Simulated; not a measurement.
Free-standing chains of the atoms of SiGe, named by their start (strip: triangular double chain, ladder: square double chain); atoms and period are relaxed, and energies count from relaxed bulk SiGe (F-43m, 21.93 Å³/atom, gap on the mesh 0.64 eV).

Method: DFT PBE, scalar-relativistic, plane waves, PAW.

Cutoff 420 eV; k points 1×1×15 on the computed 4-atom cell (Γ-centred); Gaussian smearing, width 0.05 eV; collinear spin from starting moments 0.5 0.5 0.5 0.5 μB.

Start (ladder chain):

```xyz
4
Lattice="11.3000 0.0000 0.0000 0.0000 9.3000 0.0000 0.0000 0.0000 4.3634" Properties=species:S:1:pos:R:3 pbc="T T T"
Si    4.5046    4.6500    0.0000
Ge    4.5046    4.6500    2.1817
Ge    6.7954    4.6500    0.0000
Si    6.7954    4.6500    2.1817
```

Q: Relax it.

A: The free energy falls by 258 meV/atom.

| Quantity | Value |
| --- | --- |
| excess energy (eV per host atom) | 1.082 |
| period (Å) | 4.819 |
| gap on the mesh (eV) | 0 |
| size of the moment (μB per cell) | 0.00 |

Relaxed structure:
```xyz
4
Lattice="11.3000 0.0000 0.0000 0.0000 9.3000 0.0000 0.0000 0.0000 4.8189" Properties=species:S:1:pos:R:3 pbc="T T T"
Si    4.5005    4.6500    0.0000
Ge    4.3820    4.6500    2.4095
Ge    6.9180    4.6500    0.0000
Si    6.7995    4.6500    2.4095
```

Each run keeps its start's symmetry and one magnetic start, so lower states can exist.

The run took 110 s on 2 threads of Arm Neoverse V1, with other jobs on the host, peak memory 0.79 GiB.